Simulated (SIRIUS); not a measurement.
InP: equation of state with RPBE

The system is InP.

```xyz
2
Lattice="0.0000 2.9305 2.9305 2.9305 0.0000 2.9305 2.9305 2.9305 0.0000" Properties=species:S:1:pos:R:3 pbc="T T T"
In    0.0000    0.0000    0.0000
P     4.3957    4.3957    4.3957
```

- Program: SIRIUS 7.12.0
- Task: equation of state
- Functional: RPBE
- Potentials or basis: all-electron FP-LAPW
- Cutoff: 172 eV
- Basis: apw+lo standard
- k mesh: 8 × 8 × 8
- Occupations: fermi-dirac, width 0.05 eV
- Spin: no spin polarisation
- Muffin tin radii: In 2.43, P 2.19 bohr
- Basis cutoff (gk_cutoff): 3.56 1/bohr
- Cutoff of density and potential (pw_cutoff): 20 1/bohr
- lmax of the basis: 10
- lmax of density and potential: 8
- Valence relativity: iora
- Core states: In 1s2s2p3s3p3d, P 1s
- Local orbitals (radial functions): In 14, P 12
- Smallest sphere radius times basis cutoff: 7.8

The equilibrium volume is 27.22 Å³/atom (rough: see the caveat). The bulk modulus is 54 GPa (rough).

Energy against volume, from the lowest point:
```csv
volume (Å³/atom),energy (meV/atom)
23.657,101.50
24.160,71.42
24.663,47.18
25.167,28.40
25.670,14.91
26.173,5.49
26.677,0.00
```

All runs of the series together: 7.1 min on 1 thread of Arm Neoverse V1, on a shared host.

Caveat: the minimum lies near or beyond the end of the volumes run.
